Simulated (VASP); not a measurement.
# TaN (P6_3mc) in VASP: single point with PBE

Aim: the single point of TaN with PBE.

All numbers are computed with VASP 6.6.1; they aren't measurements. Logs are shortened: lines on timing, memory, paths and dates and some standing lists are left out, and cuts for length are marked.

## (1) Starting point

It takes space group P6_3mc (No. 186, hexagonal). The conventional cell has a = 3.050 Å, b = 3.050 Å, c = 4.940 Å, α = 90.00°, β = 90.00°, γ = 120.00°. Ta (site symmetry 3m) is surrounded by 4 N at 1.85 to 1.90 Å. N (site symmetry 3m) is surrounded by 4 Ta at 1.85 to 1.90 Å.

## (2) Single point, PBE

File INCAR:

```
SYSTEM = TaN
ALGO = Fast
EDIFF = 1E-6
ENCUT = 520
GGA = PE
ISIF = 2
ISMEAR = 0
LASPH = .True.
LCHARG = .False.
LREAL = .False.
LWAVE = .False.
NBANDS = 24
NELM = 80
PREC = Accurate
SIGMA = 0.1
```

File KPOINTS:

```
k-points
0
Gamma
  6 6 4
  0 0 0
```

File POSCAR:

```
TaN
1.0
    3.0500010905      0.0000000000      0.0000000000
   -1.5250005453      2.6413784260      0.0000000000
    0.0000000000      0.0000000000      4.9400000000
Ta N
2 2
Direct
    0.3333333333      0.6666666667      0.0000000000
    0.6666666667      0.3333333333      0.5000000000
    0.3333333333      0.6666666667      0.3850000000
    0.6666666667      0.3333333333      0.8850000000
```

Potentials or basis: VASP PAW PBE potentials, release 64 (Ta_pv, N).

Command:

```bash
> cat potpaw_PBE.64/Ta_pv/POTCAR potpaw_PBE.64/N/POTCAR > POTCAR
> mpirun -np 1 vasp_std > vasp.out
```

OUTCAR:

```text
SYSTEM = TaN
   EDIFF = 1E-6
   ENCUT = 520
   GGA = PE
   ISIF = 2
   ISMEAR = 0
   LASPH = .True.
   LREAL = .False.
   NELM = 80
   PREC = Accurate

 ion  position               nearest neighbor table
   1  0.333  0.667  0.000-   4 1.85   4 1.85   4 1.85   3 1.90   2 3.03   2 3.03   2 3.03   2 3.03
                             2 3.03   2 3.03
   2  0.667  0.333  0.500-   3 1.85   3 1.85   3 1.85   4 1.90   1 3.03   1 3.03   1 3.03   1 3.03
                             1 3.03   1 3.03
   3  0.333  0.667  0.385-   2 1.85   2 1.85   2 1.85   1 1.90
   4  0.667  0.333  0.885-   1 1.85   1 1.85   1 1.85   2 1.90

  LATTYP: Found a hexagonal cell.
 ALAT       =     3.0500010905
 C/A-ratio  =     1.6196715520

  Lattice vectors:

 A1 = (   3.0500010905,   0.0000000000,   0.0000000000)
 A2 = (  -1.5250005453,   2.6413784260,   0.0000000000)
 A3 = (   0.0000000000,   0.0000000000,   4.9400000000)

Analysis of symmetry for initial positions (statically):
=====================================================================
 Subroutine PRICEL returns:
 Original cell was already a primitive cell.

 Routine SETGRP: Setting up the symmetry group for a
 hexagonal supercell.

 Subroutine GETGRP returns: Found 12 space group operations
 (whereof  6 operations were pure point group operations)
 out of a pool of 24 trial point group operations.

The static configuration has the point symmetry C_3v.
 The point group associated with its full space group is C_6v.

Analysis of symmetry for dynamics (positions and initial velocities):
=====================================================================
 Subroutine PRICEL returns:
 Original cell was already a primitive cell.

 Routine SETGRP: Setting up the symmetry group for a
 hexagonal supercell.

 Subroutine GETGRP returns: Found 12 space group operations
 (whereof  6 operations were pure point group operations)
 out of a pool of 24 trial point group operations.

The dynamic configuration has the point symmetry C_3v.
 The point group associated with its full space group is C_6v.

 Subroutine INISYM returns: Found 12 space group operations
 (whereof  6 operations are pure point group operations),
 and found     1 'primitive' translations

----------------------------------------------------------------------------------------

                                     Primitive cell

  volume of cell :      39.7977

  direct lattice vectors                    reciprocal lattice vectors
     3.050001090  0.000000000  0.000000000     0.327868735  0.189295103  0.000000000
    -1.525000545  2.641378426  0.000000000     0.000000000  0.378590205  0.000000000
     0.000000000  0.000000000  4.940000000     0.000000000  0.000000000  0.202429150

  length of vectors
     3.050001090  3.050001091  4.940000000     0.378590205  0.378590205  0.202429150

  position of ions in fractional coordinates (direct lattice)
     0.333333333  0.666666667  0.000000000
     0.666666667  0.333333333  0.500000000
     0.333333333  0.666666667  0.385000000
     0.666666667  0.333333333  0.885000000

  ion indices of the primitive-cell ions
   primitive index   ion index
                 1           1
                 2           2
                 3           3
                 4           4

----------------------------------------------------------------------------------------

 KPOINTS: k-points

Automatic generation of k-mesh.
 Grid dimensions read from file:
 generate k-points for:    6    6    4

 Generating k-lattice:

  Cartesian coordinates                     Fractional coordinates (reciprocal lattice)
     0.054644789  0.031549184  0.000000000     0.166666667  0.000000000  0.000000000
     0.000000000  0.063098368  0.000000000     0.000000000  0.166666667  0.000000000
     0.000000000  0.000000000  0.050607287     0.000000000  0.000000000  0.250000000

  Length of vectors
     0.063098368  0.063098368  0.050607287

  Shift w.r.t. Gamma in fractional coordinates (k-lattice)
     0.000000000  0.000000000  0.000000000

 Subroutine IBZKPT returns following result:
 ===========================================

 Found     21 irreducible k-points:

 Following reciprocal coordinates:
            Coordinates               Weight
  0.000000  0.000000  0.000000      1.000000
  0.166667  0.000000  0.000000      6.000000
  0.333333  0.000000  0.000000      6.000000
  0.500000 -0.000000  0.000000      3.000000
  0.166667  0.166667  0.000000      6.000000
  0.333333  0.166667  0.000000     12.000000
[... 13 lines left out ...]
  0.333333  0.166667  0.500000     12.000000
  0.333333  0.333333  0.500000      2.000000
   k-points           NKPTS =     21   k-points in BZ     NKDIM =     21   number of bands    NBANDS=     24
   number of dos      NEDOS =    301   number of ions     NIONS =      4
   total plane-waves  NPLWV =  23040
   dimension x,y,z NGX =    24 NGY =   24 NGZ =   40
   dimension x,y,z NGXF=    48 NGYF=   48 NGZF=   80
   ions per type =               2   2
   NGX,Y,Z   is equivalent  to a cutoff of  13.08, 13.08, 13.46 a.u.
   NGXF,Y,Z  is equivalent  to a cutoff of  26.16, 26.16, 26.92 a.u.
 SYSTEM =  TaN
   PREC   = accura    normal or accurate (medium, high low for compatibility)
   ISTART =      0    job   : 0-new  1-cont  2-samecut
   ICHARG =      2    charge: 1-file 2-atom 10-const
   ISPIN  =      1    spin polarized calculation?
   LNONCOLLINEAR =      F non collinear calculations
   LSORBIT =      F    spin-orbit coupling
   LASPH  =      T    aspherical Exc in radial PAW
   ENCUT  =  520.0 eV  38.22 Ry    6.18 a.u.   5.67  5.67  9.19*2*pi/ulx,y,z
   NELM   =     80;   NELMIN=  2; NELMDL= -5     # of ELM steps
   EDIFF  = 0.1E-05   stopping-criterion for ELM
   LREAL  =      F    real-space projection
   EDIFFG = 0.1E-04   stopping-criterion for IOM
   NSW    =      0    number of steps for IOM
   IBRION =     -1    ionic relax: 0-MD 1-quasi-New 2-CG
   NFREE  =      0    steps in history (QN), initial steepest desc. (CG)
   ISIF   =      2    stress and relaxation
   ISYM   =      2    0-nonsym 1-usesym 2-fastsym
   POTIM  = 0.5000    time-step for ionic-motion
   TEBEG  =    0.0;   TEEND  =   0.0 temperature during run
   PSTRESS=    0.0 pullay stress
   NELECT =      32.0000    total number of electrons
   NUPDOWN=      -1.0000    fix difference up-down
   EMIN   =  10.00;   EMAX   =-10.00  energy-range for DOS
   EFERMI =   0.00;   METHOD = LEGACY
   ISMEAR =     0;   SIGMA  =   0.10  broadening in eV -4-tet -1-fermi 0-gaus
   EFERMI_NEDOS =   21; number of points for ismear=-14 and -15
   IALGO  =     68    algorithm
   IMIX   =      4    mixing-type and parameters
     AMIX     =   0.40;   BMIX     =  1.00
     AMIX_MAG =   1.60;   BMIX_MAG =  1.00
  volume/ion in A,a.u.               =       9.95        67.14
  Fermi-wavevector in a.u.,A,eV,Ry     =   1.522319  2.876766 31.530886  2.317455
  Thomas-Fermi vector in A             =   2.630914
   LORBIT       =      0    0 simple, 1 ext, 2 COOP (PROOUT), +10 PAW based schemes
   GGA     = PE    functional components
   LHFCALC =     F    Hartree Fock is set to
   AEXX    =    0.0000 exact exchange contribution
   IVDW    =     0    specifies the selected vdW correction
   LEPSILON=     F    determine dielectric tensor
   LRPA    =     F    only Hartree local field effects (RPA)
 non-spin polarized calculation
 RMM-DIIS sequential band-by-band and
 Gauss-broadening in eV      SIGMA  =   0.10
  energy-cutoff  :      520.00
  volume of cell :       39.80
 maximum number of plane-waves:      1088
 NGX is ok and might be reduce to    24
   NGX = 11   NGY = 11   NGZ = 19

 number of electron      32.0000000 magnetization

 Free energy of the ion-electron system (eV)
  ---------------------------------------------------
  ext. energy  EPLUGINS =         0.00000000
  ---------------------------------------------------
  free energy    TOTEN  =       -37.62315944 eV

  energy without entropy =      -37.61550433  energy(sigma->0) =      -37.61933188

 E-fermi :   9.6927     XC(G=0): -13.5452

 val. band max:        9.6337504889   @ k =   0.1667   0.1667   0.5000
 cond. band min:       9.9799302852   @ k =   0.3333   0.0000   0.2500
 fundamental gap:      0.3461797963
 Fermi energy:         9.6926723293

 k-point     1 :       0.0000    0.0000    0.0000
  band No.  band energies     occupation
      1     -26.3463      2.00000
      2     -25.2307      2.00000
      3     -25.2307      2.00000
      4     -25.0396      2.00000
      5     -25.0396      2.00000
      6     -24.9923      2.00000
[... 16 lines left out ...]
     23      16.4682      0.00000
     24      16.4682      0.00000

 k-point     2 :       0.1667    0.0000    0.0000
  band No.  band energies     occupation
      1     -26.2527      2.00000
      2     -25.4941      2.00000
      3     -25.3386      2.00000
      4     -25.3073      2.00000
      5     -25.0845      2.00000
      6     -25.0389      2.00000
[... 16 lines left out ...]
     23      16.4560      0.00000
     24      17.8768      0.00000

 k-point     3 :       0.3333    0.0000    0.0000
  band No.  band energies     occupation
      1     -26.1573      2.00000
      2     -25.9154      2.00000
      3     -25.8156      2.00000
      4     -25.4516      2.00000
      5     -25.1784      2.00000
      6     -25.1776      2.00000
[... 16 lines left out ...]
     23      16.7067      0.00000
     24      18.0305      0.00000
[... 433 lines left out ...]
 k-point    20 :       0.3333    0.1667    0.5000
  band No.  band energies     occupation
      1     -26.2910      2.00000
      2     -26.2910      2.00000
      3     -25.5426      2.00000
      4     -25.5426      2.00000
      5     -25.2892      2.00000
      6     -25.2892      2.00000
[... 16 lines left out ...]
     23      17.1361      0.00000
     24      17.1361      0.00000

 k-point    21 :       0.3333    0.3333    0.5000
  band No.  band energies     occupation
      1     -26.2635      2.00000
      2     -26.2635      2.00000
      3     -25.7375      2.00000
      4     -25.7375      2.00000
      5     -25.2681      2.00000
      6     -25.2681      2.00000
[... 16 lines left out ...]
     23      17.4030      0.00000
     24      17.4030      0.00000

------------------------ aborting loop because EDIFF is reached ----------------------------------------

  FORCE on cell =-STRESS in cart. coord.  units (eV):
  Direction    XX          YY          ZZ          XY          YZ          ZX
  --------------------------------------------------------------------------------------
  -------------------------------------------------------------------------------------
  Total       37.1902615     37.1902615     30.6230513     -0.0000000      0.0000000      0.0000000
  in kB     1497.2083633   1497.2083633   1232.8251192     -0.0000000      0.0000000      0.0000000
  external PRESSURE =    1409.0806153 kB  Pullay stress =       0.0000000 kB

 VOLUME and BASIS-vectors are now :
 -----------------------------------------------------------------------------
  energy-cutoff  :      520.00
  volume of cell :       39.80
      direct lattice vectors                 reciprocal lattice vectors
     3.050001090  0.000000000  0.000000000     0.327868735  0.189295103  0.000000000
    -1.525000545  2.641378426  0.000000000     0.000000000  0.378590205  0.000000000
     0.000000000  0.000000000  4.940000000     0.000000000  0.000000000  0.202429150

 POSITION                                       TOTAL-FORCE (eV/Angst)
 -----------------------------------------------------------------------------------
     -0.00000      1.76092      0.00000         0.000000      0.000000      2.278458
      1.52500      0.88046      2.47000        -0.000000      0.000000      2.278458
     -0.00000      1.76092      1.90190         0.000000      0.000000     -2.278458
      1.52500      0.88046      4.37190        -0.000000      0.000000     -2.278458
 -----------------------------------------------------------------------------------
    total drift:                               -0.000000      0.000000      0.000444

  FREE ENERGIE OF THE ION-ELECTRON SYSTEM (eV)
  ---------------------------------------------------
  free  energy   TOTEN  =       -37.6231594359 eV

  energy  without entropy=      -37.6155043301  energy(sigma->0) =      -37.61933188
```

Run time: 30 s. Hardware: 1 thread of Intel Xeon Platinum 8259CL at 2.50GHz (Skylake/Cascade Lake), shared host; peak memory 0.16 GiB.

Results:

```
Free energy            : -37.6232 eV
Pressure               : 140.9 GPa
Largest force          : 2.278 eV/Å
Band gap on the k mesh : none (metal or under the smearing width)
```

Forces on the atoms (eV/Å):
```
Ta   0.000  0.000  2.278
Ta   0.000  0.000  2.278
N    0.000  0.000 -2.278
N    0.000  0.000 -2.278
```

Levels at points of the mesh, in eV from the Fermi level:
| k point | band 12 | band 13 | band 14 | band 15 | band 16 | band 17 | band 18 | band 19 | band 20 | band 21 |
| --- | --- | --- | --- | --- | --- | --- | --- | --- | --- | --- |
| (0.00, 0.00, 0.00) | -7.79 | -7.79 | -7.47 | -0.74 | -0.74 | -0.25 | 2.24 | 2.76 | 2.76 | 4.65 |
| (0.50, 0.00, 0.00) | -6.30 | -6.09 | -5.13 | -2.35 | -0.95 | 0.53 | 1.53 | 2.13 | 3.87 | 4.42 |
| (0.00, 0.00, 0.50) | -8.37 | -8.37 | -8.37 | 1.30 | 1.30 | 1.30 | 1.30 | 1.97 | 1.97 | 6.81 |
| (0.50, 0.00, 0.50) | -6.43 | -6.42 | -6.42 | -0.37 | -0.37 | 2.25 | 2.25 | 2.37 | 2.37 | 5.07 |

Caveat: the k mesh is coarse (spacing up to 0.40 Å⁻¹), so the values aren't converged; the pressure on the cell as given is tens of GPa; forces of over 1 eV/Å show positions far from the minimum, so gaps and moduli don't describe the material at rest.
